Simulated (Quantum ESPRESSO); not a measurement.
HfS2: zone-centre phonons under several settings

```
Hf S
1.0
     3.63966    0.00000    0.00000
    -1.81983    3.15204    0.00000
     0.00000    0.00000    6.05556
Hf S
1 2
Direct
  0.00000 0.00000 0.00000
  0.33333 0.66667 0.23605
  0.66667 0.33333 0.76395
```

The cell is a database's computed one.

All runs used Quantum ESPRESSO 7.5; k mesh 6 × 6 × 4, shifted; relaxed cell; no spin polarisation; occupations smeared at first, fixed for the response.

| level | potentials | cutoff (eV) | volume (Å³/atom) | pressure (GPa) | lowest optical mode without the field (cm⁻¹) | highest optical mode without the field (cm⁻¹) | sum of the Born charges (e) |
| --- | --- | --- | --- | --- | --- | --- | --- |
| PBE | JTH 2.0 PBE | 490 | 25.21 | 0.1 | 137 | 316 | -0.23 |
| RPBE | PseudoDojo 0.4.1 SR PBE standard | 789 | ? | 0.2 | ? | ? | ? |

Problem. What stands in the row left open?

Solution. Volume 27.38 Å³/atom; lowest optical mode without the field 134 cm⁻¹; highest optical mode without the field 311 cm⁻¹; sum of the Born charges -0.18 e.

Caveats: the layers were relaxed without a dispersion term, so their spacing and the soft interlayer modes are unreliable; the cutoff is low for these files, which shifts pressure and relaxed volume (some runs); this functional lacks dispersion, which binds the layers, so the pressure and a relaxed spacing across them are unreliable (some runs); the potentials were made for another functional, which shifts forces and pressure (some runs); the volume moved by over 15 % at a fixed basis, so the end points are rough (some runs); this functional lacks dispersion, which binds the layers, so the pressure and a relaxed spacing across them are unreliable, and here the layers came unbound (some runs).

For the row left open. Caveat: the mesh is thin for the dielectric tensor, Born charges and intensities, which usually come out too large; the potentials were made for another functional, which shifts forces and pressure; the volume moved by over 15 % at a fixed basis, so the end points are rough; the layers were relaxed without a dispersion term, so their spacing and the soft interlayer modes are unreliable; the Born charges break their sum rule by 0.18 e, a sign of too thin a mesh; this functional lacks dispersion, which binds the layers, so the pressure and a relaxed spacing across them are unreliable, and here the layers came unbound.

Wall-clock times: PBE phonon run, 15 min; RPBE phonon run, 19 min. They ran on one thread of Arm Neoverse V1. This isn't a like-for-like benchmark. The hosts were shared with other jobs, which can slow a run.
